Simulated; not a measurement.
# Na2HgO2: relaxation and properties, part 2 of 4

The task, for Na2HgO2: find the equilibrium cell and see whether it has a gap, which orbitals make up the states near it and how charge is shared.

DFT PBE, scalar-relativistic, plane waves, PAW. The steps go on from the part before.

### Step 3. Full relaxation

Input file input.yaml:

```yaml
crystal:
  lattice:
    - [-1.7065, 1.7065, 6.65]
    - [1.7065, -1.7065, 6.65]
    - [1.7065, 1.7065, -6.65]
  atoms:
    - { symbol: Na, position: [0.325, 0.325, 0.0] }
    - { symbol: Na, position: [0.675, 0.675, 0.0] }
    - { symbol: Hg, position: [0.0, 0.0, 0.0] }
    - { symbol: O, position: [0.148, 0.148, 0.0] }
    - { symbol: O, position: [0.852, 0.852, 0.0] }
basis:
  ecutwfc: 420
kpoints:
  mp_grid: { grid: [12, 12, 12] }
hamiltonian:
  xc: pbe
scf:
  occupations: { method: gaussian, width: 0.02 }
output:
  forces: true
  stress: true
  eigenvalues: true
  write_density: true
  write_potential: true
  elf: true
  volumetric_format: npy
relax:
  adjacent_minimum: "off"
  f_tol: 0.005
  max_steps: 80
  cell: { stress_tol: 0.05 }
```

Command:

```console
$ dft run input.yaml --threads 1 --pin off --max-ram 2560MiB --backend cpu --events-out ev --progress --plain --runs-dir out
```

Standard output:

```text
Warning: RAYON_NUM_THREADS=1 ignored (pool sized by the plan → 1); use --threads N
basis.fft_grid_basis auto: the FFT boxes are laid along the combinations [[1, -1, 0], [0, 1, 0], [1, 0, 1]] of the cell's own vectors, 4.827, 7.074 and 3.413 Å long. The dense box has 36×48×24 points. Along the cell's own vectors, as sized, it would have 48×48×48, 2.67 times as many. Of the 16 symmetry operations that the crystal satisfies within crystal.symmetry.tolerance (time reversal apart; of a slab, those that keep its plane) the dense box along the cell's own vectors carries 16, and the one as laid loses 14 of those. basis.fft_grid_basis: typed keeps the cell's own vectors: state it where this run's energies or levels are differenced outside the engine with another run's, or held beside a run that keeps those vectors. Those combinations have planes normal to reciprocal vector 3, as the cell's own vectors have. Each planar average written beside output.write_density, output.write_potential has a row for each plane of the box: 24. The volumetric files lie along those combinations, not along the cell's own vectors: a cube or XSF file states them, and fields.json those of NumPy files.
Engine: dft, x86_64-unknown-linux-gnu
Pseudopotentials: kind: paw
Pseudopotential: Na, paw, valence charge 9, recommended cutoff 420 eV (normal), Na.paw
Pseudopotential: Hg, paw, valence charge 20, recommended cutoff 420 eV (normal), Hg.paw
Pseudopotential: O, paw, valence charge 6, recommended cutoff 420 eV (normal), O.paw
Functional definition: PBE
  parameter kappa = 0.804
  parameter beta = 0.06672455060314922
  exchange = pbe_x(kappa = kappa, mu = beta*pi^2/3)
  correlation = pbe_c(beta = beta)
Crystal: 5 atoms, lattice volume = 77.463 Å³
Basis set: ecut = 420 eV, 1503 PW (Γ), FFT grids on a1−a2, a2, a1+a3, exchange–correlation on 72×96×48 points (8 copies of the dense FFT grid, shifted against one another)
Bands: 30, of which v1, the nominal top of the filled ones, is band 25 counted from 1 (24 counted from 0)
Symmetry: 16 space group operations
Space group: I4/mmm (ITA 139), of the structure as read, at distance tolerance 4.3e-5 Å
k-points: 163 of 1728
Non-local potential: Na, projectors of the file, l = 0: 3, l = 1: 2, l = 2: 1
Non-local potential: Hg, projectors of the file, l = 0: 3, l = 1: 2, l = 2: 2, l = 3: 1
Non-local potential: O, projectors of the file, l = 0: 2, l = 1: 2, l = 2: 1
PAW form: soft (Blöchl's): semilocal exchange-correlation on the pseudo side does not see the compensation charge
PAW one-centre angular grid: Na, 110 points (default); XC on 64 Gauss nodes
PAW one-centre angular grid: Hg, 590 points (default); XC on 64 Gauss nodes
PAW one-centre angular grid: O, 110 points (default); XC on 64 Gauss nodes
Initial density: superposition of atomic densities (neutral atoms: chi_scale 0, normalization atom), corrected by the library's trained network
Initial wavefunctions: pseudopotential atomic-orbital guess
Functional: x = pbe(κ = 0.804, μ = 0.2195149727645171), c = pbe(β = 0.06672455060314922)
SCF iter   1: F=—  HF=-17921.585819 eV  |F-HF|=—  |Δ(HF+E_count)|=         —  Δρ=1.44e-3  dr2=6.30e-4  ethr=1.77e-3  ⟨swp⟩=6.2  Hψ=19230  notcnv=0
preconditioner: auto → Resta (q_TF=auto, 2.536 Å⁻¹)  ε∞=3.3  [insulator: Δε(μ)=1.852 eV  Ē_g=17.225 eV  σ=0.020 eV  W_gap=1.00  n_scr=20 (ndim 8)  ℏωp=26.0 eV  f_vac=0.085  D(μ)=0.00/eV (n_scr^D=0)  ε∞_Penn≈3.3]
SCF iter   2: F=—  HF=-17921.588257 eV  |F-HF|=—  |Δ(HF+E_count)|=   2.44e-3  Δρ=7.94e-4  dr2=1.35e-4  ethr=1.26e-6  ⟨swp⟩=3.0  Hψ=11043  notcnv=0  defer=15
SCF iter   3: F=—  HF=-17921.588511 eV  |F-HF|=—  |Δ(HF+E_count)|=   2.54e-4  Δρ=3.51e-4  dr2=5.06e-5  ethr=2.69e-7  ⟨swp⟩=2.0  Hψ=6846  notcnv=0  defer=19
SCF iter   4: F=—  HF=-17921.588885 eV  |F-HF|=—  |Δ(HF+E_count)|=   3.74e-4  Δρ=6.11e-5  dr2=2.56e-6  ethr=1.01e-7  ⟨swp⟩=2.0  Hψ=7751  notcnv=0  defer=15
SCF iter   5: F=—  HF=-17921.588888 eV  |F-HF|=—  |Δ(HF+E_count)|=   2.20e-6  Δρ=2.04e-5  dr2=3.72e-7  ethr=5.13e-9  ⟨swp⟩=2.0  Hψ=6532  notcnv=0  defer=15
SCF iter   6: F=-17921.588888 eV  HF=-17921.588888 eV  |F-HF|=2.36e-8  |Δ(HF+E_count)|=   3.26e-7  Δρ=9.44e-6  dr2=5.96e-8  ethr=2.00e-10  ⟨swp⟩=11.0  Hψ=31178  notcnv=0
SCF 1 converged in 6 iterations: F = -17921.588888 eV  dr2 = 5.96e-8
relax step   1: F+E_penalty+E_count = -17921.58888793 eV  Δ(F+E_penalty+E_count) = +0.000e0 eV  max|allowed force component| = 3.922e-1 eV/Å  Δτ_max = 0.0000 Å  P = +2.750 GPa  Ω = 77.463 Å³  (6 SCF iters, dr2 threshold 1.00e-7 eV, accepted)
Crystal: 5 atoms, lattice volume = 79.739 Å³
Basis set: ecut = 420 eV, 1583 PW (Γ), FFT grids on a1−a2, a2, a1+a3, exchange–correlation on 72×96×48 points (8 copies of the dense FFT grid, shifted against one another)
Initial density: handed on by an earlier stage of this run
Initial wavefunctions: those handed on with the density
iter 1 solved again at ethr=1.64e-5 eV; its pass at ethr=3.10e-3 eV (dr2=8.22e-3 eV) is discarded
SCF iter   1: F=—  HF=-17921.610625 eV  |F-HF|=—  |Δ(HF+E_count)|=         —  Δρ=3.78e-3  dr2=8.37e-3  ethr=1.64e-5  ⟨swp⟩=1.7  Hψ=23546  notcnv=0
preconditioner: auto → Resta (q_TF=auto, 2.524 Å⁻¹)  ε∞=3.3  [insulator: Δε(μ)=1.767 eV  Ē_g=17.054 eV  σ=0.020 eV  W_gap=1.00  n_scr=20 (ndim 8)  ℏωp=25.6 eV  f_vac=0.097  D(μ)=0.00/eV (n_scr^D=0)  ε∞_Penn≈3.3]
SCF iter   2: F=—  HF=-17921.608375 eV  |F-HF|=—  |Δ(HF+E_count)|=   2.25e-3  Δρ=1.91e-3  dr2=2.04e-3  ethr=1.64e-5  ⟨swp⟩=2.1  Hψ=6792  notcnv=0
SCF iter   3: F=—  HF=-17921.607771 eV  |F-HF|=—  |Δ(HF+E_count)|=   6.03e-4  Δρ=9.41e-4  dr2=6.33e-4  ethr=4.09e-6  ⟨swp⟩=2.7  Hψ=7991  notcnv=0
SCF iter   4: F=—  HF=-17921.607580 eV  |F-HF|=—  |Δ(HF+E_count)|=   1.91e-4  Δρ=1.58e-4  dr2=2.20e-5  ethr=1.27e-6  ⟨swp⟩=2.3  Hψ=7611  notcnv=0
SCF iter   5: F=—  HF=-17921.608021 eV  |F-HF|=—  |Δ(HF+E_count)|=   4.41e-4  Δρ=6.86e-5  dr2=3.09e-6  ethr=4.39e-8  ⟨swp⟩=2.0  Hψ=7987  notcnv=0
SCF iter   6: F=-17921.608023 eV  HF=-17921.608023 eV  |F-HF|=8.64e-8  |Δ(HF+E_count)|=   1.53e-6  Δρ=9.26e-6  dr2=7.25e-8  ethr=1.00e-9  ⟨swp⟩=9.8  Hψ=33662  notcnv=0
SCF 2 converged in 6 iterations: F = -17921.608023 eV  dr2 = 7.25e-8
  Residual-converged pass: ⟨swp⟩=1.0  Hψ=5542  notcnv=0  max |occ|·‖R‖ = 7.1e-9 eV (tolerance 1.0e-8 eV)  dr2=7.25e-8  dr2_onsite=4.70e-9  max |Δocc| = 0.0e0
relax step   2: F+E_penalty+E_count = -17921.60802274 eV  Δ(F+E_penalty+E_count) = -1.913e-2 eV  max|allowed force component| = 8.985e-2 eV/Å  Δτ_max = 0.0285 Å  P = +0.493 GPa  Ω = 79.739 Å³  energy of the carried Pulay correction = -4.568e-3 eV  (6 SCF iters, dr2 threshold 5.00e-7 eV, accepted)
Crystal: 5 atoms, lattice volume = 80.399 Å³
iter 1 solved again at ethr=9.33e-6 eV; its pass at ethr=3.10e-3 eV (dr2=4.67e-3 eV) is discarded
SCF iter   1: F=—  HF=-17921.610037 eV  |F-HF|=—  |Δ(HF+E_count)|=         —  Δρ=2.30e-3  dr2=4.70e-3  ethr=9.33e-6  ⟨swp⟩=1.8  Hψ=22981  notcnv=0
preconditioner: auto → Resta (q_TF=auto, 2.521 Å⁻¹)  ε∞=3.3  [insulator: Δε(μ)=1.767 eV  Ē_g=17.012 eV  σ=0.020 eV  W_gap=1.00  n_scr=20 (ndim 8)  ℏωp=25.5 eV  f_vac=0.098  D(μ)=0.00/eV (n_scr^D=0)  ε∞_Penn≈3.3]
SCF iter   2: F=—  HF=-17921.609091 eV  |F-HF|=—  |Δ(HF+E_count)|=   9.47e-4  Δρ=1.22e-3  dr2=7.44e-4  ethr=9.33e-6  ⟨swp⟩=2.0  Hψ=6518  notcnv=0
SCF iter   3: F=—  HF=-17921.608926 eV  |F-HF|=—  |Δ(HF+E_count)|=   1.65e-4  Δρ=5.61e-4  dr2=1.93e-4  ethr=1.49e-6  ⟨swp⟩=2.0  Hψ=6054  notcnv=0
SCF iter   4: F=—  HF=-17921.609292 eV  |F-HF|=—  |Δ(HF+E_count)|=   3.67e-4  Δρ=8.00e-5  dr2=4.18e-6  ethr=3.86e-7  ⟨swp⟩=2.0  Hψ=7987  notcnv=0
SCF iter   5: F=—  HF=-17921.609293 eV  |F-HF|=—  |Δ(HF+E_count)|=   1.16e-6  Δρ=2.72e-5  dr2=5.36e-7  ethr=1.00e-9  ⟨swp⟩=9.9  Hψ=34824  notcnv=0
SCF iter   6: F=-17921.609294 eV  HF=-17921.609294 eV  |F-HF|=4.46e-8  |Δ(HF+E_count)|=   3.75e-7  Δρ=6.23e-6  dr2=3.09e-8  ethr=1.00e-9  ⟨swp⟩=9.0  Hψ=30658  notcnv=0
SCF 3 converged in 6 iterations: F = -17921.609294 eV  dr2 = 3.09e-8
relax step   3: F+E_penalty+E_count = -17921.60929379 eV  Δ(F+E_penalty+E_count) = -1.271e-3 eV  max|allowed force component| = 1.572e-2 eV/Å  Δτ_max = 0.0121 Å  P = +0.029 GPa  Ω = 80.399 Å³  energy of the carried Pulay correction = -5.868e-3 eV  (6 SCF iters, dr2 threshold 5.00e-7 eV, accepted)
[... 9 lines left out ...]
relax step   4: F+E_penalty+E_count = -17921.60910690 eV  Δ(F+E_penalty+E_count) = +1.869e-4 eV  max|allowed force component| = 3.687e-3 eV/Å  Δτ_max = 0.0002 Å  P = -0.009 GPa  Ω = 80.530 Å³  energy of the carried Pulay correction = -6.125e-3 eV  (5 SCF iters, dr2 threshold 3.59e-8 eV, accepted)
[... 9 lines left out ...]
relax step   5: F+E_penalty+E_count = -17921.60909937 eV  Δ(F+E_penalty+E_count) = +7.530e-6 eV  max|allowed force component| = 1.510e-3 eV/Å  Δτ_max = 0.0005 Å  P = -0.002 GPa  Ω = 80.538 Å³  energy of the carried Pulay correction = -6.140e-3 eV  (5 SCF iters, dr2 threshold 9.24e-9 eV, accepted)
[... 11 lines left out ...]
relax step   6: F+E_penalty+E_count = -17921.61677015 eV  Δ(F+E_penalty+E_count) = -7.671e-3 eV  max|allowed force component| = 1.503e-3 eV/Å  Δτ_max = 0.0000 Å  P = +0.151 GPa  Ω = 80.538 Å³  stress off target by 1.95e-1 GPa  SCF on the basis re-selected at this cell (its energy is not comparable with the rows above)  (7 SCF iters)
[... 10 lines left out ...]
relax step   7: F+E_penalty+E_count = -17921.61631350 eV  Δ(F+E_penalty+E_count) = +4.566e-4 eV  max|allowed force component| = 1.058e-3 eV/Å  Δτ_max = 0.0002 Å  P = +0.015 GPa  Ω = 80.854 Å³  energy of the carried Pulay correction = -6.710e-4 eV  (5 SCF iters, dr2 threshold 9.55e-8 eV, accepted)
iter 1 solved again at ethr=1.28e-7 eV; its pass at ethr=3.10e-3 eV (dr2=6.38e-5 eV) is discarded
SCF iter   1: F=—  HF=-17921.616009 eV  |F-HF|=—  |Δ(HF+E_count)|=         —  Δρ=1.68e-4  dr2=6.30e-7  ethr=1.28e-7  ⟨swp⟩=3.0  Hψ=31687  notcnv=0
preconditioner: auto → Resta (q_TF=auto, 2.518 Å⁻¹)  ε∞=3.2  [insulator: Δε(μ)=1.785 eV  Ē_g=17.007 eV  σ=0.020 eV  W_gap=1.00  n_scr=20 (ndim 8)  ℏωp=25.5 eV  f_vac=0.098  D(μ)=0.00/eV (n_scr^D=0)  ε∞_Penn≈3.2]
SCF iter   2: F=—  HF=-17921.616858 eV  |F-HF|=—  |Δ(HF+E_count)|=   8.49e-4  Δρ=8.50e-5  dr2=1.71e-7  ethr=1.26e-9  ⟨swp⟩=2.0  Hψ=8313  notcnv=0
SCF iter   3: F=—  HF=-17921.617007 eV  |F-HF|=—  |Δ(HF+E_count)|=   1.49e-4  Δρ=1.31e-5  dr2=3.21e-8  ethr=3.42e-10  ⟨swp⟩=2.0  Hψ=7987  notcnv=0
SCF iter   4: F=—  HF=-17921.617010 eV  |F-HF|=—  |Δ(HF+E_count)|=   2.81e-6  Δρ=2.52e-6  dr2=4.76e-9  ethr=6.43e-11  ⟨swp⟩=2.0  Hψ=7009  notcnv=0
SCF iter   5: F=—  HF=-17921.617010 eV  |F-HF|=—  |Δ(HF+E_count)|=   2.89e-9  Δρ=1.16e-6  dr2=9.60e-10  ethr=9.51e-12  ⟨swp⟩=2.0  Hψ=6106  notcnv=0
SCF iter   6: F=—  HF=-17921.617010 eV  |F-HF|=—  |Δ(HF+E_count)|=   1.10e-8  Δρ=4.10e-7  dr2=1.27e-10  ethr=1.92e-12  ⟨swp⟩=2.0  Hψ=7909  notcnv=0
SCF iter   7: F=-17921.617010 eV  HF=-17921.617010 eV  |F-HF|=1.09e-11  |Δ(HF+E_count)|=  5.20e-10  Δρ=1.27e-7  dr2=7.47e-12  ethr=1.00e-12  ⟨swp⟩=5.8  Hψ=20910  notcnv=0
SCF 8 converged in 7 iterations: F = -17921.617010 eV  dr2 = 7.47e-12
relax step   8: F+E_penalty+E_count = -17921.61701018 eV  Δ(F+E_penalty+E_count) = -6.967e-4 eV  max|allowed force component| = 1.187e-3 eV/Å  Δτ_max = 0.0000 Å  P = +0.022 GPa  Ω = 80.854 Å³  stress off target by 2.98e-2 GPa  SCF on the basis re-selected at this cell (its energy is not comparable with the rows above)  (7 SCF iters)
basis re-selected at this cell: Δ(F+E_penalty+E_count) = -6.967e-4 eV, ΔP = +0.007 GPa vs the last step (what re-selecting the basis moved, of the pressure what is left beyond the Pulay correction that the steps carried, after the strain that the cell walked since its last selection, with what the two solves' SCF thresholds leave and, on support functions, any second-order correction that the steps lacked; it is no measure of the basis error at this ecutwfc). This SCF's stress stands 2.98e-2 GPa from its target on what of the cell is left free (relax.cell.stress_tol is 5.00e-2 GPa) and its largest allowed force component is 1.19e-3 eV/Å (relax.f_tol is 5.00e-3 eV/Å): within both
SCF converged after 7 iterations
Free energy (F): -17921.617010 eV
Harris-Foulkes:  -17921.617010 eV  (|F-HF|=1.09e-11)
Internal energy: -17921.617010 eV  (E = F + TS)
E sigma→0 (E₀):  -17921.617010 eV
Fermi energy:    6.883797 eV
--- Per-component energies (eV) ---
  E_band       = -912.665202
  E_kinetic    = 1193.636396
  E_local      = -6160.122098  (includes V_loc(G=0)·N_el)
  E_nonlocal   = 398.134896
  E_hartree    = 2398.591320
  E_xc         = -447.149212
  E_vxc        = -552.194042  (∫ρ·V_xc dr)
  E_paw        = -10784.723932  (= ΣΔE_a)
  E_vpaw       = -589.308586  (= ΣTr[D̂ρ^β])
  E_aug_tail   = 0.005575  (compensation charges beyond the density's cutoff)
  E_ewald      = -4519.989955
  E_smearing   = -0.000000  (= −TS)
  E_closure    = 0.000000  (closes the sum)
  Σ components = -17921.617010   (vs F -17921.617010, Δ=0.00e0)
--- Forces (eV/Å), atoms counted from 1 ---
  atom   1  Na     0.00000000    -0.00000000    -0.00006365
  atom   2  Na     0.00000000    -0.00000000     0.00006365
  atom   3  Hg     0.00000000     0.00000000     0.00000000
  atom   4  O      0.00000000    -0.00000000     0.00118683
  atom   5  O     -0.00000000    -0.00000000    -0.00118683
  max |Σ_I F_I| component: 1.91e-17 eV/Å
--- Stress (GPa, compression-positive) ---
        0.029818       0.000000       0.000000
        0.000000       0.029818      -0.000000
       -0.000000       0.000000       0.005367
  P = ⅓ Tr σ = 0.0217 GPa (0.217 kbar)
--- Band table (eV; the first three rows and the last of 163) ---
  k-point 0: bands = ["-108.3515", "-56.8792", "-56.7443", "-56.7443", "-43.7690", "-43.7563", "-15.7840", "-15.7309", "-15.6648", "-15.6648", "-15.6204", "-15.6204", "-10.6293", "-9.9451", "-1.0266", "-0.6012", "-0.2523", "-0.2523", "0.1885", "0.8446", "3.9872", "5.2827", "5.2827", "5.8365", "5.8365", "7.7763", "11.3361", "12.8515", "15.5587", "15.5587"]
  k-point 1: bands = ["-108.3515", "-56.8792", "-56.7447", "-56.7447", "-43.7683", "-43.7565", "-15.7831", "-15.7377", "-15.6682", "-15.6605", "-15.6285", "-15.6223", "-10.6044", "-9.9282", "-0.9851", "-0.5453", "-0.2833", "-0.2753", "0.1526", "0.9824", "3.9937", "5.0986", "5.2151", "5.7605", "5.7688", "7.9601", "11.6115", "12.8873", "14.6152", "14.6991"]
  k-point 2: bands = ["-108.3515", "-56.8790", "-56.7458", "-56.7458", "-43.7664", "-43.7569", "-15.7807", "-15.7494", "-15.6774", "-15.6538", "-15.6479", "-15.6273", "-10.5425", "-9.8876", "-0.8821", "-0.3840", "-0.3615", "-0.3382", "0.0456", "1.4010", "4.0076", "4.7283", "5.0312", "5.5936", "5.5973", "8.3324", "12.3679", "12.7446", "13.3223", "13.8596"]
  k-point 162: bands = ["-108.3515", "-56.8792", "-56.7443", "-56.7443", "-43.7690", "-43.7563", "-15.7828", "-15.7337", "-15.6648", "-15.6648", "-15.6205", "-15.6205", "-10.5202", "-10.0724", "-0.8896", "-0.6013", "-0.2504", "-0.2504", "0.1885", "0.9619", "3.3234", "5.1508", "5.1508", "5.9911", "5.9911", "9.1462", "9.9227", "14.5960", "14.9349", "15.4828"]
--- Relaxed structure (6 steps of the walk, 6 accepted, 2 SCFs on fresh bases) ---
  F+E_penalty+E_count = -17921.61701018 eV   max|allowed force component| = 1.187e-3 eV/Å   (the final SCF, on the basis selected at the relaxed cell)
  cell:  # Å, volume = 80.8536 Å³
    - [-1.7345839995394676, 1.7345839995394676, 6.718138561500774]
    - [1.7345839995394676, -1.7345839995394676, 6.718138561500774]
    - [1.7345839995394676, 1.7345839995394676, -6.718138561500774]
  atoms:
    - { symbol: Na, position: [0.32371694568299964, 0.32371694568299964, -6.238169051774772e-34] }
    - { symbol: Na, position: [0.6762830543170002, 0.6762830543170002, -1.1813460774007172e-33] }
    - { symbol: Hg, position: [-2.5882269907078106e-20, -2.5882269907080333e-20, -8.426847256233141e-34] }
    - { symbol: O, position: [0.14831106457000048, 0.14831106457000048, 7.2050412359666165e-34] }
    - { symbol: O, position: [0.8516889354299995, 0.8516889354299995, 3.2516672921169614e-34] }
```

Wall time 72 s (1 thread of AMD EPYC 9R45 (Zen 5), shared host); peak memory 0.64 GiB.

Step by step:

```
step  energy from step 1 (eV/cell)  largest force component (eV/Å)  pressure (GPa)  volume (Å³)
   1                        0.0000                          0.3922            2.75        77.46
   2                       -0.0191                          0.0898            0.49        79.74
   3                       -0.0204                          0.0157            0.03        80.40
   4                       -0.0202                          0.0037           -0.01        80.53
   5                       -0.0202                          0.0015            0.00        80.54
   6                       -0.0279                          0.0015            0.15        80.54
   7                       -0.0274                          0.0011            0.01        80.85
   8                       -0.0281                          0.0012            0.02        80.85
```

Step 1 is the start. Steps 6, 8 each repeat the geometry before them on a plane-wave basis chosen anew, so the energy can jump there without any move.

Lengths and angles in the start's conventional setting:

|  | before | after | change |
| --- | --- | --- | --- |
| a (Å) | 3.413 | 3.469 | +1.6 % |
| b (Å) | 3.413 | 3.469 | +1.6 % |
| c (Å) | 13.300 | 13.436 | +1.0 % |
| volume (Å³/atom) | 15.49 | 16.17 | +4.4 % |
| shortest distance (Å) | 1.968 | 1.993 | +1.2 % |
| space group (0.01 Å) | I4/mmm | I4/mmm | same |

Forces and stress were held to the start's 16 operations: a distortion of lower symmetry was not tested.

Axes a, b and c in the maps are those of this run's conventional cell (a, b, c = 3.469, 3.469, 13.436 Å).

Density in a lattice plane of the grid's cell (edges 3.47 and 13.44 Å, at 0.000 of the third edge), which holds Na and Hg and O.

Values in e/Å³, 12 rows by 6 columns:
```
 1.03  0.49  0.11  0.04  0.11  0.49
 6.00  1.67  0.15  0.04  0.15  1.67
 0.14  0.07  0.02  0.02  0.02  0.07
18.36  2.17  0.05  0.04  0.05  2.18
 0.03  0.02  0.03  0.04  0.03  0.02
 0.02  0.03  0.06  0.09  0.06  0.03
 0.03  0.02  0.03  0.04  0.03  0.02
18.36  2.18  0.05  0.04  0.05  2.17
 0.14  0.07  0.02  0.02  0.02  0.07
 6.00  1.67  0.15  0.04  0.15  1.67
 1.03  0.49  0.11  0.04  0.11  0.49
17.45  6.28  0.40  0.09  0.40  6.28
```
Columns run along the first of these edges and rows up along the second, over one cell in 6 and 12 even steps from the bottom left corner. Atoms in the plane (fractional): Na at (0.00, 0.32), Na at (0.00, 0.68), Hg at (0.00, 0.00), O at (0.00, 0.15), O at (0.00, 0.85).

ELF in the same plane.

Ten even steps from '0' (0.01) to '9' (0.85):
```
442024
862026
396069
883038
000000
560006
560006
100000
000000
000000
000000
100000
560006
560006
000000
883038
396069
862026
442024
953035
```
Columns run along the first of these edges and rows up along the second, over one cell in 6 and 20 even steps from the bottom left corner. Atoms in the plane (fractional): Na at (0.00, 0.32), Na at (0.00, 0.68), Hg at (0.00, 0.00), O at (0.00, 0.15), O at (0.00, 0.85).

Both are smooth fields of the valence electrons: close to the nuclei they are not physical.

Outside the cores ELF peaks at 0.86 in the shell around O, 0.6 Å from O.

[end of part 2 of 4]
